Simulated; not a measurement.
Relax this structure to zero stress and force, keeping its symmetry:

```yaml
crystal:
  lattice:
    - [4.63707, -2.06515, 0.00000]
    - [4.63707, 2.06515, 0.00000]
    - [-0.90708, 0.00000, 12.03904]
  atoms:
    - { symbol: Ti, position: [0.16913, 0.16913, 0.54000] }
    - { symbol: Ti, position: [0.44947, 0.44947, 0.62584] }
    - { symbol: Ti, position: [0.55053, 0.55053, 0.37416] }
    - { symbol: Ti, position: [0.83087, 0.83087, 0.46000] }
    - { symbol: Ti, position: [0.61658, 0.61658, 0.15593] }
    - { symbol: Ti, position: [0.93679, 0.93679, 0.23143] }
    - { symbol: Ti, position: [0.69269, 0.69269, 0.92896] }
    - { symbol: Ti, position: [0.30731, 0.30731, 0.07104] }
    - { symbol: Ti, position: [0.06321, 0.06321, 0.76857] }
    - { symbol: Ti, position: [0.38342, 0.38342, 0.84407] }
    - { symbol: O, position: [0.96240, 0.96240, 0.61039] }
    - { symbol: O, position: [0.26071, 0.26071, 0.69620] }
    - { symbol: O, position: [0.64157, 0.64157, 0.54044] }
    - { symbol: O, position: [0.03760, 0.03760, 0.38961] }
    - { symbol: O, position: [0.35843, 0.35843, 0.45956] }
    - { symbol: O, position: [0.73929, 0.73929, 0.30380] }
    - { symbol: O, position: [0.12057, 0.12057, 0.15180] }
    - { symbol: O, position: [0.41915, 0.41915, 0.22645] }
    - { symbol: O, position: [0.18574, 0.18574, 0.92012] }
    - { symbol: O, position: [0.50000, 0.50000, 0.00000] }
    - { symbol: O, position: [0.81426, 0.81426, 0.07988] }
    - { symbol: O, position: [0.58085, 0.58085, 0.77355] }
    - { symbol: O, position: [0.87943, 0.87943, 0.84820] }
```

All numbers below come from an electronic-structure code, DFT PBE, scalar-relativistic, plane waves, PAW.

Settings: cutoff 420 eV, Γ-centred mesh 10×10×4 on the computed 23-atom cell, Gaussian smearing of 0.10 eV; no spin polarisation.

What does it relax to?

The volume goes up by 0.11 Å³/atom to 10.14 Å³/atom, and the energy falls by 1.4 meV/atom. Final structure:
```
Ti O
1.0
     4.64725   -2.07359   -0.00105
     4.64725    2.07359   -0.00105
    -0.91180    0.00000   12.09848
Ti O
10 13
Direct
  0.16884 0.16884 0.54040
  0.44799 0.44799 0.62438
  0.55201 0.55201 0.37562
  0.83116 0.83116 0.45960
  0.61703 0.61703 0.15426
  0.93459 0.93459 0.23074
  0.69255 0.69255 0.92827
  0.30745 0.30745 0.07173
  0.06541 0.06541 0.76926
  0.38297 0.38297 0.84574
  0.96267 0.96267 0.61119
  0.26171 0.26171 0.69681
  0.64232 0.64232 0.54087
  0.03733 0.03733 0.38881
  0.35768 0.35768 0.45913
  0.73829 0.73829 0.30319
  0.12025 0.12025 0.15267
  0.42093 0.42093 0.22744
  0.18490 0.18490 0.92152
  0.50000 0.50000 0.00000
  0.81510 0.81510 0.07848
  0.57907 0.57907 0.77256
  0.87975 0.87975 0.84733
```

Spin polarisation was left out, and a magnetic state may lie lower.

Cost: 1 run of about 96 core-minutes, on Intel Xeon Processor @ 2.50GHz (Skylake/Cascade Lake) (shared hosts).